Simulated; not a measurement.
**As₂O₃: field gradients at two levels of theory**

Cell: a computed structure from the Materials Project (it need not be an observed phase).

```
CELL_PARAMETERS angstrom
6.90252 0.00000 0.00000
0.00000 6.90252 0.00000
0.00000 0.00000 7.88702
ATOMIC_POSITIONS crystal
As 0.77490 0.45289 0.10844
As 0.22510 0.54711 0.10844
As 0.27490 0.95289 0.39156
As 0.72510 0.04711 0.39156
As 0.45289 0.22510 0.89156
As 0.54711 0.77490 0.89156
As 0.95289 0.72510 0.60844
As 0.04711 0.27490 0.60844
O 0.68252 0.34188 0.91796
O 0.31748 0.65812 0.91796
O 0.18252 0.84188 0.58204
O 0.81748 0.15812 0.58204
O 0.34188 0.31748 0.08204
O 0.65812 0.68252 0.08204
O 0.84188 0.81748 0.41796
O 0.15812 0.18252 0.41796
O 0.00000 0.50000 0.50103
O 0.50000 0.00000 0.99897
O 0.50000 0.00000 0.49897
O 0.00000 0.50000 0.00103
```

Atoms are numbered from 1 in the order listed; like atoms form one site, named after its first atom.

First run. Computed with an electronic-structure code: DFT, PBE, plane waves and PAW, scalar-relativistic, 420 eV cutoff, Γ-centred 4×4×3 k-points, Fermi–Dirac smearing 0.02 eV.

| site | atom | V_zz (10²¹ V/m²) | η |
| --- | --- | --- | --- |
| As | 1 | -25.0 | 0.15 |
| O9 | 9 | 11.97 | 0.46 |
| O17 | 17 | 10.88 | 0.64 |

Second run. The same atoms and settings, except that the functional is r2SCAN and the cutoff is 500 eV.

Q: Given the first result, estimate the second.

A: 

```
site  atom   V_zz     η  change of V_zz
  As     1  -26.7  0.15           -1.66
  O9     9  12.34  0.47           +0.37
 O17    17  11.17  0.66           +0.29
```

The largest change of V_zz is on As, from -25.0 to -26.7. In per cent, |V_zz| changes by +7 on As, +3 on O (all sites that start above 0.5).

For the first run: The largest force is 0.6 eV/Å, so the atoms aren't at the calculated equilibrium and relaxing them would move these values.

Run times: of two timed runs behind this (inputs of 20 atoms), the shorter took 56 s of wall time and the longer 1.8 min, on one thread of Arm Neoverse V2. Launch command: `dft run input.yaml --threads 1 --pin off --max-ram 2560MiB --backend cpu --events-out ev --progress --plain --runs-dir out`. The hosts were shared, and the program was a development build.
